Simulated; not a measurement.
**Varying the input for Na3Cl**

The reference input for the program (plane-wave DFT with PAW):

```yaml
crystal:
  lattice:
    - [3.48641635, 0.0, 0.0]
    - [0.0, 3.48641635, 0.0]
    - [0.0, 0.0, 9.48696523]
  atoms:
    - { symbol: Na, position: [0.0, 0.0, 0.5] }
    - { symbol: Na, position: [0.5, 0.5, 0.82566702] }
    - { symbol: Na, position: [0.5, 0.5, 0.17433298] }
    - { symbol: Cl, position: [0.0, 0.0, 0.0] }
basis:
  ecutwfc: 420
kpoints:
  mp_grid: { grid: [4, 4, 2] }
hamiltonian:
  xc: pbe
scf:
  occupations: { method: gaussian, width: 0.1 }
output:
  forces: true
  stress: true
  eigenvalues: true
```

Command:

```bash
dft run input.yaml --threads 1 --pin off --max-ram 1331MiB --backend cpu --events-out ev --progress --plain --runs-dir out
```

The run converges in 6 SCF iterations on 12 irreducible k-points: pressure 0.70 GPa, largest force 0.071 eV/Å, no gap.

Settings here are deliberately varied, not converged. Each trial's input is given as a difference from the reference's; energies are extrapolated to zero smearing where there is one, and pressure is positive in compression.

Trial 1 (atom left out):

```diff
 crystal:
   atoms:
-    - { symbol: Na, position: [0.5, 0.5, 0.17433298] }
 kpoints:
-  mp_grid: { grid: [4, 4, 2] }
+  mp_grid: { grid: [1, 1, 1] }
 hamiltonian:
-  xc: pbe
+  xc: pbesol
 scf:
+  mixing: { beta: 0.11, ndim: 3, preconditioner: kerker_dos }
+  algorithm: density_mixing
+  max_iter: 95
```

What happens?

The run converges in 42 SCF iterations on 1 irreducible k-point: pressure 2.43 GPa, largest force 0.455 eV/Å, no gap.

Trial 2:

```diff
-basis:
-  ecutwfc: 420
+basis: {}
 scf:
-  occupations: { method: gaussian, width: 0.1 }
+  occupations: { method: methfessel_paxton, width: 0.072 }
+  n_extra_bands: -2
+  max_iter: 97
```

How does this run end?

The program refuses the input:

```text
Error: YAML parse error: error: line 18 column 18: invalid u64
```

Next try, with these keys changed back:

```diff
 scf:
-  n_extra_bands: -2
```

The run converges in 6 SCF iterations on 12 irreducible k-points: energy 0.34 meV per atom above the reference, pressure 0.70 GPa, largest force 0.067 eV/Å, no gap.

Trial 3:

```diff
 basis:
-  ecutwfc: 420
+  ecutwfc: "13 Ha"
```

What happens?

The run converges in 6 SCF iterations on 12 irreducible k-points: energy 1.67 meV per atom above the reference, pressure 0.70 GPa, largest force 0.071 eV/Å, no gap. It warns that the cutoff lies under the recommended one, 420 eV for these potentials.

Trial 4:

```diff
 basis:
+  xc_grid: 3
 kpoints:
-  mp_grid: { grid: [4, 4, 2] }
+  mp_grid: { grid: [1, 1, 3] }
 scf:
+  mixing: { algorithm: msr1, ndim: 3 }
+  max_iter: 93
```

What does the program give?

The run converges in 8 SCF iterations on 2 irreducible k-points: energy 152 meV per atom below the reference, pressure 3.04 GPa, largest force 0.488 eV/Å, gap on the sampled k-points 1.03 eV (the reference is a metal, so it comes from the sampling or the changed settings).

Wall times, where recorded: PBE single point (4 runs, 4 atoms), 1.7 to 2.9 s each; PBEsol single point (3 atoms), 2.5 s. They ran on one thread (processor not recorded). Each time covers all that its run computed. The program was a development build.
